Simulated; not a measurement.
Runs of the program on ZrO2. It takes space group Fm-3m (No. 225, cubic). The conventional cell has a = 5.090 Å, b = 5.090 Å, c = 5.090 Å, α = 90.00°, β = 90.00°, γ = 90.00°. Zr (site symmetry m-3m) has 8 O at 2.20 Å as nearest neighbours. Around O (site symmetry -43m) lie 4 Zr at 2.20 Å. Measurements of this composition are mostly on another form, of space group No. 14.

```tsv
task	level	cell	k mesh	smearing	gap on the mesh (eV)	pressure (GPa)	relaxed volume (Å³/atom)
relaxation of cell and atoms	PBEsol+D3(BJ)	relaxed	9 × 9 × 9	fermi-dirac 0.05 eV	3.42	0.0	10.66
relaxation of cell and atoms	revPBE+D4	relaxed	9 × 9 × 9	fermi-dirac 0.05 eV	3.45	0.0	10.95
relaxation of cell and atoms	RPBE+D4	relaxed	9 × 9 × 9	fermi-dirac 0.05 eV	(a)	0.0	(b)
relaxation of cell and atoms	revPBE+D3(BJ)	relaxed	9 × 9 × 9	fermi-dirac 0.05 eV	3.45	0.0	10.96
phonons	PBEsol	as given	7 × 7 × 7	fixed	3.38	-	-
```

Alike in all rows: potentials or basis built-in PAW; no spin polarisation; cutoff (eV) 420.

Question: Fill in the values left out.

Answer: (a) 3.46; (b) 10.99.

Caveats: odd divisions of the mesh miss points on the zone boundary, where band edges often lie, so the gap on the mesh can be too wide; the PAW data sets come from PBE, with cores solved anew for the run's functional, which leaves a small shift of forces and pressure; the plane-wave basis is chosen anew once the cell has moved, so the energies of steps on either side of that aren't comparable (some runs).

A k mesh can miss the band edges, and the runs leave out spin-orbit coupling on Zr.

Runs at the PBE level aren't shown here.

Wall-clock times: RPBE+D4 cell relaxation (3 atoms), 2.7 s; revPBE+D3(BJ) cell relaxation (3 atoms), 2.8 s; revPBE+D4 cell relaxation (3 atoms), 4.5 s; PBEsol+D3(BJ) cell relaxation (3 atoms), 4.8 s; PBEsol phonon run, 23 s. They ran on 2 threads of Arm Neoverse V1. Launch command: `dft run input.yaml --threads 2 --pin off --max-ram 5632MiB --backend cpu --events-out ev --progress --plain --runs-dir out`. This isn't a like-for-like benchmark. The hosts were shared, so the times are rough. The program was a development build.
